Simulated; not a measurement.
Crystal: Si.

```
Si
1.0
     0.00000    2.72185    2.72185
     2.72185    0.00000    2.72185
     2.72185    2.72185    0.00000
Si
2
Direct
  0.49919 0.50350 0.50217
  0.75231 0.73354 0.76762
```

The cell isn't the ideal one: atoms moved at random, drawn with an rms of 0.05 Å.

| Property | Result |
| --- | --- |
| Program | unnamed code |
| Task | relaxation of cell and atoms |
| Functional | r2SCAN |
| Dispersion | D3(BJ)+ATM |
| Potentials or basis | all-electron LAPW, point nuclei |
| Basis error allowed | 0.001 eV/atom |
| k mesh | 8 × 8 × 8 |
| Occupations | gaussian, width 0.025 eV |
| Spin | collinear spin, random start |
| Starting moments | [-0.27, 0.21] μB |

At the start: volume 20.16 Å³/atom.

**Question.** Where does the relaxation end?

**Answer.** Over 5 steps the energy falls by 16.5 meV/atom and the volume is 19.99 Å³/atom (-0.8 %); space group Fd-3m (No. 227, to 0.05 Å); moment 0.00 μB per cell.

The path:
```
step  energy change (eV)  largest force (eV/Å)  volume (Å³)
   1              0.0000                0.9169        40.33
   2             -0.0289                0.0639        40.02
   3             -0.0330                0.0140        39.98
   4             -0.0331                0.0001        39.99
   5             -0.0331                0.0001        39.99
```

Final structure:
```
CELL_PARAMETERS angstrom
0.00000 2.71414 2.71415
2.71411 0.00005 2.71410
2.71420 2.71417 -0.00003
ATOMIC_POSITIONS crystal
Si 0.50075 0.49353 0.50989
Si 0.75075 0.74352 0.75990
```

Caveat: the starting moments weren't kept.

Run time: the run behind this (2 atoms in its input) took 7.7 min of wall time on one thread of Intel Xeon Platinum 8375C (Ice Lake), with a peak memory of 0.82 GiB. Command: `dft run input.yaml --threads 1 --pin off --max-ram 2560MiB --backend cpu --events-out ev --progress --plain --runs-dir out`. The host was shared, so the time is rough. The program was a development build.
